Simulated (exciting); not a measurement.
Runs of exciting sodium on AlAs. It takes space group F-43m (No. 216, cubic). Conventional cell: a = 5.661 Å, b = 5.661 Å, c = 5.661 Å, α = 90.00°, β = 90.00°, γ = 90.00°. Around As (site symmetry -43m) lie 4 Al at 2.45 Å. Around Al (site symmetry -43m) lie 4 As at 2.45 Å. 

```tsv
task	level	spin	k mesh	smearing	outputlevel	nempty	top of the spectrum (Ha)	broadening (Ha)	method	rgkmax	other keys	mesh quality	gap on the mesh (eV)
real-space fields	PW86PBE	off	8 × 8 × 8	gaussian 0.136 eV	normal	10	-	-	-	8	mixer = msec; cfdamp = 0.1	not flagged	1.56
single point	PBEsol	off	5 × 5 × 5, shifted	gaussian 0.04 eV	low	10	-	-	-	8	-	not flagged	1.55
Wannier functions	PBEsol	off	7 × 7 × 7	gaussian 0.005 eV	-	10	-	-	opfmax	7.5	-	not flagged	1.45
density of states	LDA+D2	SOC, no magnetisation	4 × 4 × 4	fermi-dirac 0.01 eV	normal	20	-	-	-	8	-	coarse	(a)
```

Alike in all rows: potentials or basis all-electron LAPW+lo, shipped species files, valence relativity iora*; cell as given.

Q: Estimate the missing entries.

A: (a) 1.22.

Caveats: some runs use coarse meshes; an odd mesh through Γ misses points on the zone boundary, where band edges often lie (some runs); rgkmax is low for these elements, so energy differences scatter by about 1 meV per atom (some runs); the dispersion energy is computed afterwards and isn't part of the total energy (some runs); the tetrahedron DOS on this energy grid can lose part of the weight of narrow d or f bands (some runs).

A k mesh can miss the band edges, and rows without SOC leave out spin-orbit coupling on As.

Runs at the PBE level aren't shown here.

Cost: 4 timed runs behind this (inputs of 2 atoms) needed 25 s to 2.3 min of wall time each, on 1 to 4 threads of Arm Neoverse V1 or Intel Xeon 6975P-C (Granite Rapids). Of these: PBEsol single point, 25 s on 4 threads. Launch command of the longest: `OMP_NUM_THREADS=1 exciting_smp`. The hosts were shared with other jobs, which can slow a run.
